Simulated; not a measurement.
# CaZn2Sb2: an axial (c/a) deformation path

One table from this session's results is given with a row withheld; the runs are named, their logs left out.

Computed with an electronic-structure code (DFT PBE, scalar-relativistic, plane waves, PAW, unless a step's input says otherwise).

**The structure to begin with**

It takes space group P-3m1 (No. 164, trigonal). The conventional cell has a = 4.491 Å, b = 4.491 Å, c = 7.474 Å, α = 90.00°, β = 90.00°, γ = 120.00°. Ca (site symmetry -3m) has 6 Sb at 3.23 Å as nearest neighbours. Around Zn (site symmetry 3m) lie 4 Sb at 2.72 to 2.81 Å. Around Sb (site symmetry 3m) lie 4 Zn at 2.72 to 2.81 Å.

As a file:

```
Ca Zn Sb
1.0
     4.49107    0.00000    0.00000
    -2.24554    3.88938    0.00000
     0.00000    0.00000    7.47441
Ca Zn Sb
1 2 2
Direct
  0.00000 0.00000 0.00000
  0.33333 0.66667 0.63321
  0.66667 0.33333 0.36679
  0.33333 0.66667 0.25708
  0.66667 0.33333 0.74292
```

It is the result of an earlier relaxation at this level (volume 26.11 Å³/atom; gap on the mesh: none (metal)).

The first run:

Contents of input.yaml:

```yaml
crystal:
  lattice:
    - [4.4910741917, 0.0, 0.0]
    - [-2.2455370959, 3.8893843403, 0.0]
    - [0.0, 0.0, 7.4744111257]
  atoms:
    - { symbol: Ca, position: [0.0, 0.0, 0.0] }
    - { symbol: Zn, position: [0.3333333333, 0.6666666667, 0.6332146155] }
    - { symbol: Zn, position: [0.6666666667, 0.3333333333, 0.3667853845] }
    - { symbol: Sb, position: [0.3333333333, 0.6666666667, 0.25708398] }
    - { symbol: Sb, position: [0.6666666667, 0.3333333333, 0.74291602] }
basis:
  ecutwfc: 420
kpoints:
  mp_grid: { grid: [15, 15, 8] }
hamiltonian:
  xc: pbe
scf:
  occupations: { method: gaussian, width: 0.15 }
output:
  forces: true
  stress: true
  eigenvalues: true
```

Steps of the session up to this table: The reference: the undisturbed cell on the scan's mesh; ρ = 0.850; ρ = 1.200; ρ = 0.920; At ρ = 1.100.

One table of the session follows, with a row left open; its other results are not shown here.

It belongs to the step «The scan collected». Collected from the runs (energy zero: the undisturbed cell):

```
    ρ  ΔE (meV/atom)  pressure (GPa)
0.850           94.6             1.4
0.920           24.7             0.2
1.000            0.0             0.0
1.100              ?               ?
1.200          114.3             2.1
```

**Question.** Estimate the row for ρ = 1.100.

Worked estimate for «ΔE (meV/atom)». A straight line through the neighbours (1.000, 0.0) and (1.200, 114.3) gives 0.0 + (114.3 − 0.0) × (1.100 − 1.000) / (1.200 − 1.000) = 57.2; a parabola fitted to 3 rows on both sides gives 25.7.

As computed: ΔE (meV/atom): 30.7; pressure (GPa): 0.7. In «ΔE (meV/atom)» the line misses by +26.5 and the parabola by -5.0.

Wall-clock times with 5 atoms in the input, where recorded: PBE single point (5 runs), 46 to 60 s each; PBE cell relaxation, 82 s. They ran on one thread (processor not recorded). Each time covers all that its run computed. The program was a development build.
